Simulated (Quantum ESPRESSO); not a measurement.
## SnS2: band structure with r2SCAN

Crystal: SnS2.

```
CELL_PARAMETERS angstrom
3.67585 0.00000 0.00000
-1.83792 3.18338 0.00000
0.00000 0.00000 12.33895
ATOMIC_POSITIONS crystal
Sn 0.66667 0.33333 0.12501
Sn 0.33333 0.66667 0.62501
S 0.00000 0.00000 0.50659
S 0.00000 0.00000 0.00659
S 0.33333 0.66667 0.24340
S 0.66667 0.33333 0.74340
```

Measurements of this composition are mostly on another form, of space group No. 164.

| Quantity | Value |
| --- | --- |
| Program | Quantum ESPRESSO 7.5 |
| Task | band structure |
| Functional | r2SCAN |
| Potentials or basis | SG15 PBE 1.2 |
| Cutoff | 952 eV |
| Density cutoff | 3810 eV |
| k mesh | 8 × 8 × 3 |
| Occupations | fermi-dirac, width 0.05 eV |
| Spin | no spin polarisation |
| Symmetry | off |
| Mixing beta | 0.5 |
| Most SCF iterations | 120 |
| SCF threshold | 1e-08 Ry |

```
Pressure                : -0.1 GPa
Largest force           : 0.068 eV/Å
Band gap on the k mesh  : 1.46 eV, indirect (least direct gap 1.66 eV)
Band gap along the path : 1.45 eV, indirect (least direct gap 1.66 eV)
```

Forces in eV/Å, atoms in the order of the input:
```
Sn   0.000  0.000  0.068
Sn   0.000  0.000 -0.066
S    0.000  0.000 -0.020
S    0.000  0.000 -0.014
S    0.000  0.000  0.012
S    0.000  0.000  0.020
```

Stress tensor (GPa, compression positive):
```
-0.23  0.00  0.00
 0.00 -0.23  0.00
 0.00  0.00  0.21
```

Levels at the corners of the path, in eV from the valence-band top:
```csv
point,band 22,band 23,band 24,band 25,band 26,band 27,band 28,band 29,band 30,band 31
Γ,-0.21,-0.21,-0.13,-0.13,-0.09,2.07,3.04,4.13,4.21,5.65
M,-2.03,-0.71,-0.41,-0.29,-0.21,1.45,1.75,5.06,5.31,6.54
K,-3.25,-1.02,-0.71,-0.71,-0.33,2.78,2.78,6.12,6.52,6.52
Γ,-0.21,-0.21,-0.13,-0.13,-0.09,2.07,3.04,4.13,4.21,5.65
A,-0.63,-0.17,-0.17,-0.17,-0.17,2.64,2.64,4.17,4.17,5.69
L,-2.12,-0.58,-0.58,-0.31,-0.31,1.66,1.66,5.14,5.14,6.74
H,-3.31,-0.67,-0.67,-0.67,-0.67,2.72,2.72,6.64,6.64,6.72
A,-0.63,-0.17,-0.17,-0.17,-0.17,2.64,2.64,4.17,4.17,5.69
L,-2.12,-0.58,-0.58,-0.31,-0.31,1.66,1.66,5.14,5.14,6.74
M,-2.03,-0.71,-0.41,-0.29,-0.21,1.45,1.75,5.06,5.31,6.54
K,-3.25,-1.02,-0.71,-0.71,-0.33,2.78,2.78,6.12,6.52,6.52
H,-3.31,-0.67,-0.67,-0.67,-0.67,2.72,2.72,6.64,6.64,6.72
```

It took 32 min on 2 MPI ranks on Intel(R) Xeon(R) Platinum 8259CL CPU @ 2.50GHz (Skylake/Cascade Lake), on a shared host, peak memory 0.86 GiB a rank.

Caveat: the potentials were made for another functional, which shifts forces and pressure; spin-orbit coupling is left out, which moves the levels of the heavy elements.
